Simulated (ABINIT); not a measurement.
Here is an ABINIT 10.8.3 (patched build) calculation.

File run.abi:

```
# Datasets: ground state, then fixed potential
ndtset 2

# Pseudopotentials
pp_dirpath "./"
pseudos "Pt.GGA_PBE-JTH.xml, Te.GGA_PBE-JTH.xml"

# Structure
acell 7.0430703122 7.0430703122 7.0430703122 Angstrom
rprim
     0.2813497578     0.1624373584     0.9457570610
    -0.2813497578     0.1624373584     0.9457570610
     0.0000000000    -0.3248747168     0.9457570610
ntypat 2
znucl 78 52
natom 4
typat 1 1 2 2
xred
     0.1296666667     0.1296666667     0.1296666667
     0.8703333333     0.8703333333     0.8703333333
     0.4020000000     0.4020000000     0.4020000000
     0.5980000000     0.5980000000     0.5980000000

# Plane-wave basis
ecut 19.0
pawecutdg 38.0
pawxcdev 0

# Exchange and correlation
ixc -116133

# Bands and occupations
occopt 3
tsmear 0.05 eV

# SCF cycle
nstep 100

# Output
iomode 3
prtwf 0
prteig 0
prtebands 0
enunit 1
prtden1 1
prtvha1 1
prtvclmb1 1
prtpot1 1

# Dataset 1
kptopt1 1
ngkpt1 8 8 8
nshiftk1 1
shiftk1 0.0 0.0 0.0
nband1 20
tolvrs1 1.0e-9

# Dataset 2: bands along G-L-B1
iscf2 -2
getden2 1
nband2 26
nbdbuf2 4
tolwfr2 1.0e-11
kptopt2 -2
ndivsm2 5
prteig2 1
kptbounds2
     0.0000000000     0.0000000000     0.0000000000
     0.5000000000     0.0000000000     0.0000000000
     0.5000000000     0.1863329093    -0.1863329093
```

Potentials or basis: JTH PAW PBE v2.0.

Command:

```console
$ abinit run.abi > log 2>&1
```

**Question.** Estimate the band gap on the k mesh.

**Answer.** None (metal or under the smearing width).

**Question.** Predict the largest force.

**Answer.** 0.426 eV/Å.

**Question.** What does it give for the pressure?

**Answer.** 1.4 GPa.

Forces in eV/Å, atoms in the order of the input:
```
Pt   0.000  0.000  0.426
Pt   0.000  0.000 -0.426
Te   0.000  0.000 -0.358
Te   0.000  0.000  0.358
```

Caveat: the PAW data sets were made with another functional, which shifts forces and pressure a little; spin-orbit coupling is left out, which moves the levels of the heavy elements.

Timing: the PBEsol band structure behind this (4 atoms in its input) took 3.8 min (wall time) on one thread of AMD EPYC 9R45 (Zen 5). The host was shared with other jobs.
